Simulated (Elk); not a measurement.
# Momentum density of LuAs (Fm-3m)

```xyz
2
Lattice="0.0000 2.8382 2.8382 2.8382 0.0000 2.8382 2.8382 2.8382 0.0000" Properties=species:S:1:pos:R:3 pbc="T T T"
Lu    2.8382    2.8382    2.8382
As    0.0000    0.0000    0.0000
```

The conventional cell has a = 5.676 Å, b = 5.676 Å, c = 5.676 Å, α = 90.00°, β = 90.00°, γ = 90.00°. Around Lu (atom 1) lie 6 As at 2.84 Å. As (atom 2) is surrounded by 6 Lu at 2.84 Å.

Computed, not measured; unless marked otherwise by LDA, all-electron APW+lo in Elk 11.2.3 with local patches, scalar-relativistic. k mesh 8×8×8, Fermi-Dirac smearing of 0.054 eV, RKmax 7.5. Cell and positions are as listed in the database, not relaxed. The structure is one entry of a database and needn't be the stable phase.

The momentum density of the 40 electrons in bands (cores left out) is summed up to 8 bohr⁻¹ and integrated over planes: J(p) = ∬ ρ(p) d²p⊥, in electrons a cell per bohr⁻¹, impulse approximation, no correlation correction.

(1) What are the directional profiles (Cartesian directions)?

(2) How many electrons have |p| along the first direction under 4 bohr⁻¹?

## Answers

(1) 

```csv
p (bohr⁻¹),J[100],J[110],J[111]
0.00,10.659,10.538,10.523
0.25,10.334,10.242,10.186
0.50,9.065,8.983,9.146
0.75,6.615,7.172,7.051
1.00,5.362,5.023,5.010
1.25,3.943,3.941,3.943
1.50,3.281,3.286,3.322
1.75,2.836,2.878,2.862
2.00,2.519,2.533,2.523
2.25,2.278,2.266,2.270
2.50,2.069,2.065,2.065
2.75,1.895,1.884,1.884
3.00,1.721,1.722,1.720
3.25,1.567,1.568,1.568
3.50,1.417,1.415,1.418
3.75,1.263,1.271,1.271
4.00,1.128,1.133,1.131
```

(2) Twice the area under J[100] is 31.03 (the cutoff trims the planes, and the coarse grid in p adds an error of a per cent or so) of 40; the rest lies at higher momentum, in the tails that orthogonality to the cores and any tightly bound shells give, or beyond the cutoff.

Known limits: this read-out of Elk was held against a second program or published values on a few crystals only; momentum cutoff trims the tails of tight shells; anisotropy of a metal carries mesh noise.

The Elk run behind this (2 atoms in its input, one SCF iteration) took 73 s of wall time on one thread of Arm Neoverse V2. Command: `OMP_NUM_THREADS=1 elk`. The host was shared with other jobs, which can slow a run.
